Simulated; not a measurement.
**All-electron card of GdZn**

```yaml
crystal:
  lattice:
    - [3.61800, 0.00000, 0.00000]
    - [0.00000, 3.61800, 0.00000]
    - [0.00000, 0.00000, 3.61800]
  atoms:
    - { symbol: Gd, position: [0.00000, 0.00000, 0.00000] }
    - { symbol: Zn, position: [0.50000, 0.50000, 0.50000] }
```

Atoms are numbered in the order listed.

The cell is COD entry 1522091, as deposited and not checked against the literature; nothing was relaxed.

Semilocal functionals without a Hubbard term describe localised f shells poorly; where the shell is localised, the real material differs.

The magnetic state is the one reached from the start moments; no search over orders was made, so it needn't be the ground state.

Spin–orbit coupling is left out, though it moves levels of the heavy atoms by tenths of an eV or more.

Levels of theory: DFT, PBE, all-electron LAPW, scalar-relativistic; DFT, PBE, PAW with the program's default frozen-core files, scalar-relativistic.

For LAPW: a Γ-centred 10×10×10 k mesh, Fermi–Dirac smearing of 0.05 eV, basis error target 0.5 meV/atom, spin-polarised from start moments Gd1 7 μB. PAW takes a cutoff of 420 eV at this cell. The runs share mesh, smearing and spin set-up. Values come from LAPW unless marked.

| Quantity | Value |
| --- | --- |
| Pressure at this cell | -0.50 GPa |
| Band gap | none: bands cross the Fermi level, a metal |
| Moment of the cell | 7.52 μB |
| Moments in the spheres | Gd1 7.27, Zn2 0.05 μB |
| Density of states at the Fermi level (0.2 eV bin) | 2.17 states/eV per cell |
| Löwdin charges (with 0.38 e of the cell spilling out of the atomic basis, so their sizes and signs hang on that basis) | Gd1 -0.58, Zn2 0.96 e |
| Bader charges (from the PAW run) | Gd1 +1.07, Zn2 -1.07 e |
| Volume per atom | 23.68 Å³ |

Of two timed runs behind this (inputs of 2 atoms), the shorter took 29 s of wall time and the longer 77 s, on one thread of Arm Neoverse V1. Launch command: `dft run input.yaml --threads 1 --pin off --max-ram 3072MiB --backend cpu --events-out ev --progress --plain --runs-dir out`. The hosts were shared with other jobs. The program was a development build.
